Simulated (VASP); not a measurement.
The system is TaRu.

```
Ta Ru
1.0
     3.05300    0.00000    0.00000
     0.00000    3.05300    0.00000
     0.00000    0.00000    3.38900
Ta Ru
1 1
Cartesian
  1.5265 1.5265 1.6945
  0.0000 0.0000 0.0000
```

| Property | Result |
| --- | --- |
| Program | VASP 6.6.1 |
| Task | relaxation of cell and atoms |
| Functional | LDA |
| Potentials or basis | VASP PAW LDA potentials, release 64 (Ta_pv, Ru_pv) |
| Cutoff | 600 eV |
| k mesh | 8 × 8 × 8 |
| Occupations | fermi-dirac, width 0.05 eV |
| Spin | no spin polarisation |

At the start: pressure -9.7 GPa; volume 15.79 Å³/atom.

Task: Where does the relaxation end?

Result: Over 9 steps the energy falls by 18.3 meV/atom and the volume is 15.23 Å³/atom (-3.6 %); space group P4/mmm (No. 123, to 0.05 Å).

The path:
```
step  energy change (eV)  largest force (eV/Å)  pressure (GPa)  volume (Å³)
   1              0.0000                0.0000           -9.73        31.59
   2              0.2911                0.0000           37.74        27.40
   3             -0.0360                0.0000           -0.40        30.50
   4             -0.0360                0.0000            0.00        30.45
   5             -0.0360                0.0000            0.20        30.43
   6             -0.0365                0.0000            0.17        30.43
   7             -0.0365                0.0000            0.15        30.44
   8             -0.0365                0.0000           -0.39        30.49
   9             -0.0365                0.0000            0.00        30.45
```

Final structure:
```
Ta Ru
1.0
     3.00738    0.00000    0.00000
     0.00000    3.00738    0.00000
     0.00000    0.00000    3.36702
Ta Ru
1 1
Direct
  0.50000 0.50000 0.50000
  0.00000 0.00000 0.00000
```

Timing: the LDA cell relaxation behind this (2 atoms in its input) needed 2.5 min (wall time) on one MPI rank of Intel Xeon Platinum 8259CL (Skylake/Cascade Lake). Command: `mpirun -np 1 vasp_std > vasp.out`. The host was shared, so the time is rough.
